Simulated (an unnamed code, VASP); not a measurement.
## BaO2 in VASP and in the unnamed code

```
Ba O
1.0
    -1.91901    1.91901    3.44910
     1.91901   -1.91901    3.44910
     1.91901    1.91901   -3.44910
Ba O
1 2
Cartesian
  0.0000 0.0000 0.0000
  0.0000 0.0000 2.7018
  0.0000 0.0000 4.1964
```

The cell is a database's computed one.

Alike in both runs: task single point; functional PBEsol; k mesh 6 × 6 × 6; occupations gaussian, width 0.1 eV; no spin polarisation.

|  | VASP | unnamed code |
| --- | --- | --- |
| version | VASP 6.6.1 | unnamed code |
| potentials or method | VASP PAW PBE potentials, release 64 (Ba_sv, O) | scalar-relativistic, plane waves, PAW |
| plane-wave cutoff (eV) | 520 | 420 |
| valence electrons in the cell | 22 | 22 |

|  | VASP | unnamed code | unnamed code less VASP |
| --- | --- | --- | --- |
| gap on the k mesh at the Fermi level (eV) | 2.06 | 2.16 | +0.101 |
| least direct gap on the mesh (eV) | 2.06 | 2.16 | +0.101 |
| pressure (GPa) | -2.3 | -4.3 | -2.00 |
| largest component of the traceless stress (GPa) | 0.56 | 1.05 | +0.497 |
| rms of the force components (eV/Å) | 0.098 | 0.203 | +0.1056 |

Atom by atom the forces differ by 0.106 eV/Å (rms over components).

Caveats: the PAW data sets were made with another functional, which shifts forces and pressure a little (VASP); spin-orbit coupling is left out, which moves the levels of the heavy elements. As with any semilocal functional, this PBEsol gap is likely too small. A k mesh can miss the band edges.

Cost of the runs:

- unnamed code: 3.3 s of wall time on 1 thread (processor not recorded), started by `dft run input.yaml --threads 1 --pin off --max-ram 1331MiB --backend cpu --events-out ev --progress --plain --runs-dir out`.

Each time is that of a single run on a shared host, so it is rough. A run may also have computed things that aren't shown. The unnamed code was a development build. These times show the scale of the cost.
